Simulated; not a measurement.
**CaO with an O vacancy — gradients around a point defect**

Defect: an O vacancy, cell charge +2, 53 atoms; a supercell of CaO (rock salt type, Fm-3m) built from a COD entry, with all atoms left at the host's positions.

Space group Fm-3m (No. 225); a = 14.4390 Å.

| site | Wyckoff | site symmetry | x | y | z |
| --- | --- | --- | --- | --- | --- |
| Ca1 | 32f | .3m | 0.3333 | 0.8333 | 0.8333 |
| Ca2 | 24e | 4m.m | 0.5000 | 0.0000 | 0.8333 |
| Ca6 | 48h | m.m2 | 0.8333 | 0.1667 | 0.0000 |
| Ca27 | 4a | m-3m | 0.0000 | 0.5000 | 0.5000 |
| O28 | 48i | m.m2 | 0.6667 | 0.1667 | 0.0000 |
| O31 | 32f | .3m | 0.8333 | 0.1667 | 0.1667 |
| O41 | 24e | 4m.m | 0.0000 | 0.5000 | 0.3333 |

One atom of each set is listed; the run and its k-mesh use a cell of 53 atoms with edges of 10.21, 10.21, 10.21 Å.

The vacancy sits at fractional position (0.5000, 0.0000, 0.0000).

Method: Kohn–Sham DFT, PBE, plane waves and PAW, scalar-relativistic, 420 eV cutoff, Γ-centred 2×2×2 k-points, Fermi–Dirac smearing 0.01 eV, cell charge +2.

Conventions: |V_zz| ≥ |V_yy| ≥ |V_xx|, η = (V_xx − V_yy)/V_zz, C_Q = eQV_zz/h.

Moments used: Q(43Ca) = -40.80 mb; Q(17O) = -25.58 mb.

Task: List the sites by distance from the defect with their parameters.

Result: The run is not spin-polarised.

```csv
site,atoms alike,distance (Å),to the next image (Å),V_zz (10²¹ V/m²),η,C_Q (MHz)
Ca2,6,2.41,8.68,7.75,0.00,-7.65
O28,12,3.40,6.81,1.94,0.10,-1.20
Ca1,8,4.17,7.22,-0.026,0.00,0.026
O41,6,4.81,7.61,1.67,0.00,-1.03
Ca6,12,5.38,5.38,-0.54,0.34,0.530
O31,8,5.89,5.89,-0.18,0.00,0.110
Ca27,1,7.22,7.22,0.00,–,0
```

In the pure host every site is cubic and has no gradient, so all of these come from the defect and its images; values under about 0.05 can also be numerical noise.

The defect repeats with the cell of 53 atoms, so it feels its images. Ca6, O31 and Ca27 lie about as near to a second image as to the first, so V_zz and η there (zeros too) aren't those beside a lone defect. A uniform background compensates the cell's charge. With a gap of 0.4 eV on this mesh, small gradients can still move by 0.1 × 10²¹ V/m² or more as the k-mesh gets denser. The neighbours have not yet relaxed around the defect (largest force 2.4 eV/Å), and relaxing can change the values around it severalfold.

Cost: the run behind this (53 atoms in its input) took 37 s on one thread of Intel Xeon 6975P-C (Granite Rapids), with a peak memory of 1.5 GiB. The command was `dft run input.yaml --threads 1 --pin off --max-ram 3072MiB --backend cpu --events-out ev --progress --plain --runs-dir out`. The machine was shared, so the time is rough. The program was a development build.
